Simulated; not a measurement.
An 8-atom cell of ZnCu2SnSe4 started from a crystallographic database at its r2SCAN geometry, run in a PAW code at 2 levels of theory. (Simulation; spin polarisation is off.)

The r2SCAN input:
```yaml
crystal:
  lattice:
    - [-2.8450894657, 2.8450894657, 5.7087963144]
    - [2.8450894657, -2.8450894657, 5.7087963144]
    - [2.8450894657, 2.8450894657, -5.7087963144]
  atoms:
    - { symbol: Zn, position: [0.0, 0.0, 0.0] }
    - { symbol: Cu, position: [0.75, 0.25, 0.5] }
    - { symbol: Cu, position: [0.25, 0.75, 0.5] }
    - { symbol: Sn, position: [0.5, 0.5, 0.0] }
    - { symbol: Se, position: [0.6246150886, 0.6246150886, 0.5177262482] }
    - { symbol: Se, position: [0.3753849114, 0.8931111597, 0.0] }
    - { symbol: Se, position: [0.1068888403, 0.1068888403, 0.4822737518] }
    - { symbol: Se, position: [0.8931111597, 0.3753849114, 0.0] }
kpoints:
  mp_grid: { grid: [6, 6, 6] }
  band_path:
    path:
      - [0.0, 0.0, 0.0]
      - [0.0, 0.0, 0.5]
      - [0.25, 0.25, 0.25]
      - [0.0, 0.5, 0.0]
      - [0.5, 0.5, -0.5]
      - [0.3120930178, 0.6879069822, -0.3120930178]
      - [-0.3120930178, 0.3120930178, 0.3120930178]
      - [-0.1241860357, 0.1241860357, 0.5]
      - [0.5, 0.5, -0.1241860357]
    npoints: 1
hamiltonian:
  xc: r2scan
scf:
  occupations: { method: fermi_dirac, width: 0.02 }
  n_extra_bands: 6
output:
  forces: true
  stress: true
  eigenvalues: true
```

Main results, then, where recorded, the levels near the gap in eV from the Fermi energy (columns number the bands from 0), one row a point of the path (Γ, X, P, N, M, S, S₀, R, G):
```
Crystal: 8 atoms, lattice volume = 184.840 Å³
Symmetry: 8 space group operations
Space group: I-42m (ITA 121)
```
```
Basis set: ecut = 500 eV, 4733 PW (Γ)
k-points: 30 of 216 (time reversal used)
SCF 1 converged in 10 iterations: F = -44543.064340 eV  dr2 = 1.42e-8
Free energy (F): -44543.064340 eV
Internal energy: -44543.063995 eV  (E = F + TS)
E sigma→0 (E₀):  -44543.064168 eV
Entropy (-TS):   -0.000345 eV (-0.043 meV/atom)
Fermi energy:    8.537337 eV
--- Forces (eV/Å), atoms counted from 1 ---
  atom   1  Zn      0.00000      0.00000      0.00000
  atom   2  Cu      0.00000      0.00000      0.00000
  atom   3  Cu      0.00000      0.00000      0.00000
  atom   4  Sn      0.00000      0.00000      0.00000
  atom   5  Se      0.00086      0.00086      0.00102
  atom   6  Se      0.00086    -0.00086    -0.00102
  atom   7  Se    -0.00086    -0.00086      0.00102
  atom   8  Se    -0.00086      0.00086    -0.00102
--- Stress (GPa, compression-positive) ---
       -0.011515       0.000000       0.000000
        0.000000      -0.011515       0.000000
        0.000000       0.000000      -0.006380
  P = ⅓ Tr σ = -0.0098 GPa (-0.098 kbar)
```
```tsv
band_60	band_61	band_62	band_63	band_64	band_65	band_66
-1.687	-0.096	-0.082	-0.004	-0.004	1.856	2.980
-1.385	-0.535	-0.515	-0.436	0.245	2.373	2.639
-1.049	-1.049	-0.484	-0.467	0.585	2.183	3.471
-1.309	-1.218	-0.913	-0.834	1.539	3.062	3.357
-1.486	-1.431	-0.702	-0.702	1.014	1.933	1.933
-1.365	-1.349	-0.993	-0.608	1.402	2.398	3.158
-1.365	-1.349	-0.993	-0.608	1.402	2.398	3.158
-1.281	-0.800	-0.758	-0.482	0.621	2.812	2.868
-1.281	-0.800	-0.758	-0.482	0.621	2.812	2.868
```

With r2SCAN the gap closes, the bands meeting at Γ.

Q: In the first input these blocks are replaced (the band path and keys that only write files left aside):
```yaml
kpoints:
  mp_grid: { grid: [4, 4, 4] }
hamiltonian:
  xc: hse06
```
What comes out?

A:
```
Basis set: ecut = 420 eV, 3611 PW (Γ)
k-points: 13 of 64 (time reversal used)
SCF 1 converged in 10 iterations: F = -44472.967417 eV  dr2 = 1.05e-10
Exchange kernel: α = 0.2500, screened, ω = 0.2079 Å⁻¹, Wigner–Seitz truncation, v(0) = 1046.6972 eV·Å³, q-mesh 4×4×4
SCF 2 stopped early in 10 iterations: F = -44481.779307 eV  dr2 = 1.52e-5
hybrid outer 1: dexx = +7.449e-2 eV, tail = 7.75e-4 eV
SCF 3 converged in 9 iterations: F = -44481.779451 eV  dr2 = 6.58e-11
hybrid outer 2: dexx = +5.653e-6 eV, tail = 2.59e-7 eV, Δε = 3.65e-3 eV, ΔF = 1.44e-2 eV/Å
SCF 4 converged in 3 iterations: F = -44481.779452 eV  dr2 = 1.53e-9
hybrid outer 3: dexx = +8.246e-9 eV, tail = 4.06e-9 eV, Δε = 2.33e-4 eV, ΔF = 1.17e-4 eV/Å
Free energy (F): -44481.779452 eV
Fermi energy:    8.297091 eV
--- Forces (eV/Å), atoms counted from 1 ---
  atom   1  Zn      0.00000      0.00000      0.00000
  atom   2  Cu      0.00000      0.00000      0.00000
  atom   3  Cu      0.00000      0.00000      0.00000
  atom   4  Sn      0.00000      0.00000      0.00000
  atom   5  Se    -0.15620    -0.15620      0.26542
  atom   6  Se    -0.15620      0.15620    -0.26542
  atom   7  Se      0.15620      0.15620      0.26542
  atom   8  Se      0.15620    -0.15620    -0.26542
--- Stress (GPa, compression-positive) ---
        0.644873       0.000000       0.000000
        0.000000       0.644873       0.000000
        0.000000       0.000000       0.538073
  P = ⅓ Tr σ = 0.6093 GPa (6.093 kbar)
```
```tsv
band_60	band_61	band_62	band_63	band_64	band_65	band_66
-2.497	-0.365	-0.312	-0.312	0.297	2.228	3.516
-1.899	-0.931	-0.923	-0.847	0.642	2.850	3.171
-1.542	-1.542	-0.898	-0.881	0.997	2.640	4.007
-1.946	-1.790	-1.370	-1.276	2.047	3.511	3.838
-2.241	-2.059	-1.192	-1.192	1.402	2.316	2.316
-2.058	-1.954	-1.406	-1.064	1.880	2.829	3.621
-2.058	-1.954	-1.406	-1.064	1.880	2.829	3.621
-1.825	-1.284	-1.139	-0.907	1.004	3.338	3.385
-1.825	-1.284	-1.139	-0.907	1.004	3.338	3.385
```
HSE06 gives a direct gap of 0.61 eV at Γ. The mean pressure at these positions is +0.6 GPa, compression counted positive. The stress of a hybrid is loosely converged here.

The hybrids run on coarser meshes, which limits their stresses and small splittings of levels.

Totals of different functionals can't be compared.

No spin-orbit coupling is included; it can move band edges with weight on the heavy atoms by tenths of an eV.

Timing: 5 timed runs behind this (inputs of 8 atoms) took 43 s to 2.4 min of wall time each (median 80 s), on 2 threads of AMD EPYC 7R13 (Zen 3), plus one NVIDIA H100 GPU for one of the runs. Of these: r2SCAN single point, 43 s on 2 threads; r2SCAN relaxation, 2.4 min on 2 threads; HSE06 single point, 2.4 min on one NVIDIA H100 GPU, with 2 threads. Each time covers all that its run computed. The hosts were shared with other jobs. The program was a development build.
